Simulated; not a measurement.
LiHg: hydrostatic pressure series

All numbers below come from DFT PBEsol, scalar-relativistic, plane waves, PAW. Settings: 420 eV cutoff, 12×12×12 k-mesh, Gaussian smearing of 0.10 eV, no spin polarisation.

Starting point, cell and atoms relaxed:

```yaml
crystal:
  lattice:
    - [3.25808, 0.00000, 0.00000]
    - [0.00000, 3.25808, 0.00000]
    - [0.00000, 0.00000, 3.25808]
  atoms:
    - { symbol: Li, position: [0.00000, 0.00000, 0.00000] }
    - { symbol: Hg, position: [0.50000, 0.50000, 0.50000] }
```

Cell and atoms are relaxed at each pressure within the symmetry of the start, at zero temperature, so transitions that lower the symmetry aren't seen. The k-mesh given is that at zero pressure and may differ at others. a, b and c are the lengths of the cell vectors above.

Spin–orbit coupling is left out, which can shift energies with elements as heavy as these.

```
P (GPa) V (Å³/atom) V/V0  a (Å) b (Å) c (Å)
     -1        17.75  1.027  3.287  3.287  3.287
      0        17.29  1.000  3.258  3.258  3.258
      1        16.89  0.976  3.232  3.232  3.232
      4        15.94  0.922  3.171  3.171  3.171
     12        14.36  0.831  3.063  3.063  3.063
     25        12.90  0.746  2.955  2.955  2.955
     50        11.35  0.657  2.832  2.832  2.832
     90        10.03  0.580  2.717  2.717  2.717
```

Q: What bulk modulus and pressure derivative fit these points?

A: A third-order Birch–Murnaghan fit gives B0 = 40 GPa and B0' = 5.2.

Cost: 8 of the runs behind this (inputs of 2 atoms) needed 12 to 22 s of wall time each (median 14 s), on one thread (processor not recorded). Among them: PBEsol cell relaxation, 14 s. Launch command: `dft run input.yaml --threads 1 --pin off --max-ram 1331MiB --backend cpu --events-out ev --progress --plain --runs-dir out`. The program was a development build.
